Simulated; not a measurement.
CaZn2As2 (started from an entry of an open crystallographic database) at its r2SCAN geometry, run at 4 levels of theory. Non-magnetic throughout; all numbers are computed.

The LDA input:
```yaml
crystal:
  lattice:
    - [4.1471145574, 0.0, 0.0]
    - [-2.0735572787, 3.5915065592, 0.0]
    - [0.0, 0.0, 6.987744641]
  atoms:
    - { symbol: Ca, position: [0.0, 0.0, 0.0] }
    - { symbol: Zn, position: [0.3333333333, 0.6666666667, 0.6307496957] }
    - { symbol: Zn, position: [0.6666666667, 0.3333333333, 0.3692503043] }
    - { symbol: As, position: [0.3333333333, 0.6666666667, 0.2595406127] }
    - { symbol: As, position: [0.6666666667, 0.3333333333, 0.7404593873] }
kpoints:
  mp_grid: { grid: [12, 12, 4] }
  band_path:
    path:
      - [0.0, 0.0, 0.0]
      - [0.5, 0.0, 0.0]
      - [0.3333333333, 0.3333333333, 0.0]
      - [0.0, 0.0, 0.5]
      - [0.5, 0.0, 0.5]
      - [0.3333333333, 0.3333333333, 0.5]
    npoints: 1
hamiltonian:
  xc: lda
scf:
  occupations: { method: fixed }
  n_extra_bands: 5
output:
  forces: true
  stress: true
  eigenvalues: true
```

Main results, then, where recorded, the levels near the gap in eV from the Fermi energy (columns number the bands from 0), one row a point of the path (Γ, M, K, A, L, H):
```
Crystal: 5 atoms, lattice volume = 104.078 Å³
Symmetry: 12 space group operations
Space group: P-3m1 (ITA 164)
```
```
Basis set: ecut = 420 eV, 2033 PW (Γ)
k-points: 69 of 576
SCF converged after 8 iterations
Free energy (F): -17815.780940 eV
Fermi energy:    9.161910 eV
--- Forces (eV/Å), atoms counted from 1 ---
  atom   1  Ca      0.00000      0.00000      0.00000
  atom   2  Zn      0.00000      0.00000      0.01165
  atom   3  Zn      0.00000      0.00000    -0.01165
  atom   4  As      0.00000      0.00000      0.05662
  atom   5  As      0.00000      0.00000    -0.05662
--- Stress (GPa, compression-positive) ---
       -3.955405       0.000000       0.000000
        0.000000      -3.955405       0.000000
        0.000000       0.000000      -3.964033
  P = ⅓ Tr σ = -3.9583 GPa (-39.583 kbar)
```
```tsv
band_27	band_28	band_29	band_30	band_31	band_32	band_33	band_34
-1.409	-1.409	-0.083	0.000	0.000	0.303	0.800	1.971
-4.796	-3.268	-2.504	-2.358	-1.514	0.571	2.504	2.548
-5.174	-4.438	-2.606	-2.606	-2.404	2.578	2.835	2.835
-2.395	-0.868	-0.868	-0.834	-0.834	0.386	1.610	2.493
-5.357	-2.756	-2.638	-1.283	-1.277	1.007	1.444	1.826
-5.371	-4.042	-3.076	-1.931	-1.931	1.737	1.737	3.494
```

The LDA gap is direct at Γ: 0.30 eV.

Problem. In the first input these blocks are replaced (the band path and keys that only write files left aside):
```yaml
hamiltonian:
  xc: pbe
scf:
  occupations: { method: fermi_dirac, width: 0.02 }
  n_extra_bands: 10
magnetization:
  noncollinear: true
  spin_orbit: true
```
What comes out?

Solution.
```
Basis set: ecut = 420 eV, 2033 PW (Γ)
k-points: 69 of 576
SCF converged after 11 iterations
Free energy (F): -18170.909897 eV
Fermi energy:    9.753637 eV
--- Forces (eV/Å), atoms counted from 1 ---
  atom   1  Ca      0.00000      0.00000      0.00000
  atom   2  Zn      0.00000      0.00000      0.02792
  atom   3  Zn      0.00000      0.00000    -0.02792
  atom   4  As      0.00000      0.00000    -0.17312
  atom   5  As      0.00000      0.00000      0.17312
--- Stress (GPa, compression-positive) ---
        1.860253       0.000000       0.000000
        0.000000       1.860253       0.000000
        0.000000       0.000000       1.632288
  P = ⅓ Tr σ = 1.7843 GPa (17.843 kbar)
```
```tsv
band_54	band_55	band_56	band_57	band_58	band_59	band_60	band_61	band_62	band_63	band_64	band_65	band_66	band_67	band_68	band_69
-1.745	-1.745	-1.600	-1.600	-0.510	-0.510	-0.231	-0.231	-0.176	-0.176	0.179	0.179	0.713	0.713	1.794	1.794
-5.014	-5.014	-3.550	-3.550	-2.779	-2.779	-2.618	-2.618	-1.772	-1.772	0.394	0.394	2.319	2.319	2.370	2.370
-5.358	-5.358	-4.696	-4.696	-2.889	-2.889	-2.882	-2.882	-2.663	-2.663	2.395	2.395	2.654	2.654	2.677	2.677
-2.636	-2.636	-1.229	-1.229	-1.164	-1.164	-1.056	-1.056	-1.018	-1.018	0.273	0.273	1.455	1.455	2.300	2.300
-5.572	-5.572	-3.037	-3.037	-2.891	-2.891	-1.639	-1.639	-1.478	-1.478	0.814	0.814	1.264	1.264	1.691	1.691
-5.566	-5.566	-4.311	-4.311	-3.328	-3.328	-2.215	-2.215	-2.184	-2.184	1.548	1.548	1.550	1.550	3.337	3.337
```
PBE+SOC gives a direct gap of 0.36 eV at Γ. The mean pressure at these positions is +1.78 GPa, compression counted positive.

Problem. In the first input these blocks are replaced (the band path and keys that only write files left aside):
```yaml
hamiltonian:
  xc: r2scan
```
What comes out?

Solution.
```
Basis set: ecut = 500 eV, 2635 PW (Γ)
k-points: 69 of 576
SCF converged after 8 iterations
Free energy (F): -18206.205060 eV
Fermi energy:    9.276016 eV
--- Forces (eV/Å), atoms counted from 1 ---
  atom   1  Ca      0.00000      0.00000      0.00000
  atom   2  Zn      0.00000      0.00000      0.00546
  atom   3  Zn      0.00000      0.00000    -0.00546
  atom   4  As      0.00000      0.00000      0.00378
  atom   5  As      0.00000      0.00000    -0.00378
--- Stress (GPa, compression-positive) ---
       -0.030021       0.000000       0.000000
        0.000000      -0.030021       0.000000
        0.000000       0.000000       0.018062
  P = ⅓ Tr σ = -0.0140 GPa (-0.140 kbar)
```
```tsv
band_27	band_28	band_29	band_30	band_31	band_32	band_33	band_34
-1.409	-1.409	-0.099	0.000	0.000	0.871	1.567	2.462
-4.806	-3.342	-2.567	-2.338	-1.520	1.000	3.033	3.056
-5.196	-4.499	-2.644	-2.644	-2.456	3.076	3.383	3.383
-2.320	-0.882	-0.882	-0.798	-0.798	0.976	2.173	2.981
-5.379	-2.796	-2.686	-1.323	-1.318	1.449	1.881	2.457
-5.410	-4.121	-3.083	-1.970	-1.970	2.235	2.235	4.084
```
r2SCAN gives a direct gap of 0.87 eV at Γ. The mean stress is close to zero (-0.01 GPa).

Problem. Another run on the same cell gave
```
Basis set: ecut = 500 eV, 2635 PW (Γ)
k-points: 14 of 72
hybrid outer 1: dexx = +2.040e-3 eV, tail = 3.11e-6 eV
hybrid outer 2: dexx = +3.237e-8 eV, tail = 1.20e-8 eV, Δε = 5.71e-4 eV, ΔF = 7.99e-4 eV/Å
hybrid SCF converged: 2 outer / 10 inner (+5 warm-up)
Free energy (F): -18204.327558 eV
Fermi energy:    9.038182 eV
--- Forces (eV/Å), atoms counted from 1 ---
  atom   1  Ca      0.00000      0.00000      0.00000
  atom   2  Zn      0.00000      0.00000    -0.00342
  atom   3  Zn      0.00000      0.00000      0.00342
  atom   4  As      0.00000      0.00000      0.00752
  atom   5  As      0.00000      0.00000    -0.00752
--- Stress (GPa, compression-positive) ---
        0.018806       0.000000       0.000000
        0.000000       0.018806       0.000000
        0.000000       0.000000      -0.015725
  P = ⅓ Tr σ = 0.0073 GPa (0.073 kbar)
```
```tsv
band_27	band_28	band_29	band_30	band_31	band_32	band_33	band_34
-1.464	-1.464	-0.104	0.000	0.000	1.381	2.057	3.010
-5.022	-3.486	-2.660	-2.428	-1.578	1.458	3.529	3.609
-5.399	-4.678	-2.756	-2.756	-2.587	3.517	4.005	4.005
-2.452	-0.917	-0.917	-0.821	-0.821	1.500	2.660	3.558
-5.653	-2.890	-2.779	-1.388	-1.383	1.932	2.343	2.962
-5.635	-4.281	-3.246	-2.040	-2.040	2.737	2.737	4.743
```
Which level of theory gave it?

Solution. It is r2SCANh, judged by the exchange loop and the size of the gap (a near hybrid could fit too), on 6×6×2; the blocks that differ from the first input, but for the band path:
```yaml
kpoints:
  mp_grid: { grid: [6, 6, 2] }
hamiltonian:
  xc: r2scanh
```
With r2SCANh the gap is 1.38 eV and direct, at Γ. The mean stress, 0.0 GPa, is small, and the program warns that its thresholds are loose for a hybrid's stress.

The hybrids run on coarser meshes, which limits their stresses and small splittings of levels.

Totals of different functionals, or with and without spin-orbit coupling, can't be compared.

Only the levels marked +SOC include spin-orbit coupling.

Cost: 7 timed runs behind this (inputs of 5 atoms) took 5.8 to 39 s of wall time each (median 14 s), on 2 threads of AMD EPYC 7R13 (Zen 3), plus one NVIDIA H100 GPU for 2 of the runs. Among them: LDA single point, 5.8 s on 2 threads; PBE relaxation, 8.3 s on 2 threads; PBE band structure, 8.3 s on 2 threads; r2SCAN single point, 14 s on 2 threads; r2SCAN relaxation, 24 s on 2 threads; r2SCANh single point, 39 s on one NVIDIA H100 GPU, with 2 threads. Each time covers all that its run computed. The hosts were shared, and the program was a development build.
